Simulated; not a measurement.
# BaReH9: field gradients at two levels of theory

Cell: a Materials Project structure (computed, not necessarily an observed phase), taken as it stands.

Space group Cmcm (No. 63); a = 5.2075, b = 9.4072, c = 9.3657 Å.

| site | Wyckoff | site symmetry | x | y | z |
| --- | --- | --- | --- | --- | --- |
| Ba | 4a | 2/m.. | 0.0000 | 0.0000 | 0.0000 |
| Re | 4c | m2m | 0.5000 | 0.1841 | 0.2500 |
| H5 | 8f | m.. | 0.5000 | 0.1106 | 0.0853 |
| H9 | 16h | 1 | 0.7432 | 0.2500 | 0.3516 |
| H17 | 8g | ..m | 0.7136 | 0.0451 | 0.2500 |
| H21 | 4c | m2m | 0.5000 | 0.3624 | 0.2500 |

One atom of each set is listed; the run and its k-mesh use a cell of 22 atoms with edges of 5.38, 5.38, 9.37 Å.

First run. Level of theory: DFT, PBE, plane waves and PAW, scalar-relativistic, 420 eV cutoff, Γ-centred 6×6×3 k-points, Fermi–Dirac smearing 0.02 eV.

| site | V_zz (10²¹ V/m²) | η |
| --- | --- | --- |
| Ba | -5.07 | 0.36 |
| Re | -2.82 | 0.92 |
| H5 | 1.23 | 0.15 |
| H9 | 1.16 | 0.13 |
| H17 | 1.14 | 0.16 |
| H21 | 1.33 | 0.19 |

Second run. The same atoms and settings, except that spin–orbit coupling is included (fully relativistic PAW files).

Question: What does the second run give?

Answer: 

```tsv
site	V_zz	η	change of V_zz
Ba	-5.10	0.36	-0.03
Re	-2.93	0.89	-0.11
H5	1.23	0.15	0.00
H9	1.16	0.13	0.00
H17	1.14	0.16	0.00
H21	1.32	0.19	-0.01
```

The largest change of V_zz is on Re, from -2.82 to -2.93. In per cent, |V_zz| changes by +1 on Ba, +4 on Re, 0 on H (all sites that start above 0.5).

Of two timed runs behind this (inputs of 22 atoms), the shorter needed 50 s of wall time and the longer 6.3 min, on one thread of Arm Neoverse N1. Launch command: `dft run input.yaml --threads 1 --pin off --max-ram 2560MiB --backend cpu --events-out ev --progress --plain --runs-dir out`. The hosts were shared with other jobs. The program was a development build.
